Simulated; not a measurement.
A plane-wave DFT run (scalar-relativistic PAW potentials unless the input names others): input and command.

```yaml
crystal:
  lattice:
    - [3.6560341897, 3.6560341897, 0.0]
    - [-3.3170451978, 3.3170451978, 0.0]
    - [0.0, 0.0, 6.8645726662]
  atoms:
    - { symbol: Cs, position: [0.0, 0.0, 0.0] }
    - { symbol: Cs, position: [0.5, 0.5, 0.5] }
    - { symbol: Cl, position: [0.5, 0.5, 0.0] }
    - { symbol: Cl, position: [0.0, 0.0, 0.5] }
basis:
  ecutwfc: 420
kpoints:
  mp_grid: { grid: [6, 6, 4] }
hamiltonian:
  xc: pbesol
  dispersion: d3bjatm
scf:
  occupations: { method: gaussian, width: 0.02 }
output:
  forces: true
  eigenvalues: true
  stress: true
```

```bash
dft run input.yaml --threads 1 --pin off --max-ram 1331MiB --backend cpu --events-out ev --progress --plain --runs-dir out
```

Abridged log:
```
Basis set: ecut = 420 eV, 3277 PW (Γ), exchange–correlation on 72×64×96 points (8 copies of the dense FFT grid, shifted against one another)
Bands: 20, of which v1, the nominal top of the filled ones, is band 16 counted from 1 (15 counted from 0)
Symmetry: 16 space group operations
k-points: 48 of 144
SCF iter   1: F=—  HF=-13301.787603 eV  |F-HF|=—  |Δ(HF+E_count)|=         —  Δρ=2.57e-3  dr2=1.87e-2  ethr=1.77e-3  ⟨swp⟩=8.4  Hψ=5604  notcnv=0
SCF iter   2: F=—  HF=-13301.781753 eV  |F-HF|=—  |Δ(HF+E_count)|=   5.85e-3  Δρ=8.75e-4  dr2=1.72e-3  ethr=5.84e-5  ⟨swp⟩=2.1  Hψ=2112  notcnv=0
SCF iter   3: F=—  HF=-13301.781638 eV  |F-HF|=—  |Δ(HF+E_count)|=   1.14e-4  Δρ=3.20e-4  dr2=1.45e-4  ethr=5.36e-6  ⟨swp⟩=2.0  Hψ=1625  notcnv=0
SCF iter   4: F=—  HF=-13301.781727 eV  |F-HF|=—  |Δ(HF+E_count)|=   8.83e-5  Δρ=3.73e-5  dr2=4.03e-6  ethr=4.53e-7  ⟨swp⟩=2.5  Hψ=1806  notcnv=0
SCF iter   5: F=—  HF=-13301.781725 eV  |F-HF|=—  |Δ(HF+E_count)|=   1.44e-6  Δρ=1.18e-5  dr2=2.65e-7  ethr=1.26e-8  ⟨swp⟩=2.0  Hψ=1654  notcnv=0
SCF iter   6: F=-13301.781726 eV  HF=-13301.781726 eV  |F-HF|=4.42e-8  |Δ(HF+E_count)|=   7.72e-7  Δρ=1.87e-6  dr2=6.57e-9  ethr=3.13e-10  ⟨swp⟩=6.9  Hψ=4654  notcnv=0
SCF 1 converged in 6 iterations: F = -13301.781726 eV  dr2 = 6.57e-9
SCF converged after 6 iterations
Free energy (F): -13301.781726 eV
Harris-Foulkes:  -13301.781726 eV  (|F-HF|=4.42e-8)
Internal energy: -13301.781726 eV  (E = F + TS)
E sigma→0 (E₀):  -13301.781726 eV
Fermi energy:    3.735402 eV
  E_disp       = -0.710105  (pairwise vdW)
--- Forces (eV/Å), atoms counted from 1 ---
  atom   1  Cs     0.00000000     0.00000000     0.00000000
  atom   2  Cs     0.00000000     0.00000000     0.00000000
  atom   3  Cl     0.00000000     0.00000000     0.00000000
  atom   4  Cl     0.00000000     0.00000000     0.00000000
--- Stress (GPa, compression-positive) ---
       -1.096525      -0.381603       0.000000
       -0.381603      -1.096525       0.000000
        0.000000       0.000000      -0.703499
  P = ⅓ Tr σ = -0.9655 GPa (-9.655 kbar)
```

Apart from outputs, empty bands and the relaxation, which only the reference makes, the input differs from a reference run on usual settings in hamiltonian.dispersion: not typed → "d3bjatm". The reference, at the same geometry, ended its own course with pressure -0.26 GPa, largest force 0.000 eV/Å, gap on the mesh 4.81 eV. This run converged in 6 SCF iterations with an energy at zero smearing 178 meV/atom below the reference's (the Hamiltonian itself differs), pressure -0.97 GPa, largest force 0.000 eV/Å, gap on the mesh 4.81 eV.

Timing: of two timed runs behind this (inputs of 4 atoms), the shorter needed 4.8 s of wall time and the longer 26 s, on one thread (processor not recorded). Of these: PBEsol cell relaxation, 26 s. The program was a development build.
